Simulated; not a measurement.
## TiNb: competing structures

The calculation used DFT PBE, scalar-relativistic, plane waves, PAW. Settings: cutoff 420 eV, Γ-centred meshes no coarser than 0.19 Å⁻¹ for metals and 0.3 Å⁻¹ for insulators (2π included), Gaussian smearing.

These are static lattice energies at zero pressure. Larger cells and other orderings weren't all tried, so the list isn't exhaustive. For metals, differences of a few meV/atom aren't resolved. No run is spin-polarised.

| # | started from | space group | atoms | V (Å³/atom) | ΔE (meV/atom) | gap on mesh (eV) |
| --- | --- | --- | --- | --- | --- | --- |
| 1 | database cell | Cmmm (No. 65) | 2 | 17.6 | 0 | 0.00 |
| 2 | caesium chloride type | Pm-3m (No. 221) | 2 | 17.4 | 43 | 0.00 |
| 3 | tungsten carbide type, changed | P-6m2 (No. 187) | 2 | 18.0 | 111 | 0.00 |
| 4 | zinc blende type | F-43m (No. 216) | 2 | 23.9 | 2441 | 0.00 |

The lowest structure: Space group Cmmm (No. 65), orthorhombic, a = 3.269 Å, b = 4.632 Å, c = 4.647 Å. Ti is coordinated by 4 Ti at 2.83 Å, 4 Nb at 2.84 Å, 2 Ti at 3.27 Å and 4 Nb at 3.28 Å; around Nb lie 4 Nb at 2.83 Å, 4 Ti at 2.84 Å, 2 Nb at 3.27 Å and 4 Ti at 3.28 Å. Its energy against the elements is 0.04 eV/atom, so it is unstable even against them. The zero of energy is the lowest elemental structures computed at the same level; no fitted shifts are applied.

```
Ti Nb
1.0
     1.63454   -2.31581    0.00000
     1.63454    2.31581    0.00000
     0.00000    0.00000    4.64678
Ti Nb
1 1
Direct
  0.50000 0.50000 0.50000
  0.00000 0.00000 0.00000
```

The second: Space group Pm-3m (No. 221), cubic, a = 3.267 Å. Ti is coordinated by 8 Nb at 2.83 Å and 6 Ti at 3.27 Å; Nb has 8 Ti at 2.83 Å and 6 Nb at 3.27 Å.

Timing: 9 of the runs behind this took 4.8 s to 3.7 min of wall time each (median 50 s), on 1 to 4 threads of various Arm Neoverse and Intel Xeon processors (where recorded). Launch command of the longest: `dft run input.yaml --threads 1 --pin off --max-ram 2560MiB --backend cpu --events-out ev --progress --plain --runs-dir out`. Some hosts were shared, and the program was a development build.
